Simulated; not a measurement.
## Sn7Os3: field gradients at two levels of theory

Cell: an entry of the Crystallography Open Database (COD) whose atoms were relaxed with PBE, the cell held.

Space group Im-3m (No. 229); a = 9.3850 Å.

```csv
site,Wyckoff,site symmetry,x,y,z
Sn1,16f,.3m,0.1613,0.1613,0.1613
Sn9,12d,-4m.2,0.2500,0.0000,0.5000
Os,12e,4m.m,0.3441,0.0000,0.0000
```

One atom of each set is listed; the run and its k-mesh use a cell of 20 atoms with edges of 8.13, 8.13, 8.13 Å.

First run. Level of theory: DFT, PBE, plane waves and PAW, scalar-relativistic, 420 eV cutoff, Γ-centred 5×5×5 k-points, Fermi–Dirac smearing 0.05 eV.

```json
{"site": "Sn1", "V_zz (10²¹ V/m²)": "12.10", "η": "0.00"}
{"site": "Sn9", "V_zz (10²¹ V/m²)": "-21.9", "η": "0.00"}
{"site": "Os", "V_zz (10²¹ V/m²)": "-16.17", "η": "0.00"}
```

Second run. The same atoms and settings, except that the functional is r2SCAN and the cutoff is 500 eV.

(1) Given the first result, estimate the second.

Results:

(1) 

```json
{"site": "Sn1", "V_zz": "11.39", "η": "0.00", "change of V_zz": "-0.71"}
{"site": "Sn9", "V_zz": "-22.0", "η": "0.00", "change of V_zz": "-0.13"}
{"site": "Os", "V_zz": "-16.57", "η": "0.00", "change of V_zz": "-0.40"}
```

The largest change of V_zz is on Sn1, from 12.10 to 11.39. In per cent, |V_zz| changes by -6 to +1 on Sn, +2 on Os (all sites that start above 2). Isomer shifts (Sn against SnO₂, from the density at the nucleus and a line fitted to measured compounds for each functional; the lines scatter by about 0.1 mm/s, so smaller changes between functionals mean little): Sn1 1.75 → 1.77 mm/s; Sn9 1.92 → 1.96 mm/s.

The run finds no gap above 0.1 eV (a metal, or nearly one), so the gradients can move by 10 % or more with the k-mesh. Spin–orbit coupling is left out, which by the program's warning shifts gradients at and beside heavy atoms such as Os by some per cent, and by up to a factor of two.
For the first run: At this cell the principal stresses reach 5 GPa in size with PBE, which can matter for small gradients.
For the second run: With these PAW files V_zz is typically within 2 to 3 % of all-electron values, but misses above 10 % occur on Sn.

Time and hardware: of two timed runs behind this (inputs of 20 atoms), the shorter took 85 s of wall time and the longer 1.8 min, on one thread of Intel Xeon Platinum 8488C (Sapphire Rapids). Launch command: `dft run input.yaml --threads 1 --pin off --max-ram 3072MiB --backend cpu --events-out ev --progress --plain --runs-dir out`. The hosts were shared, and the program was a development build.
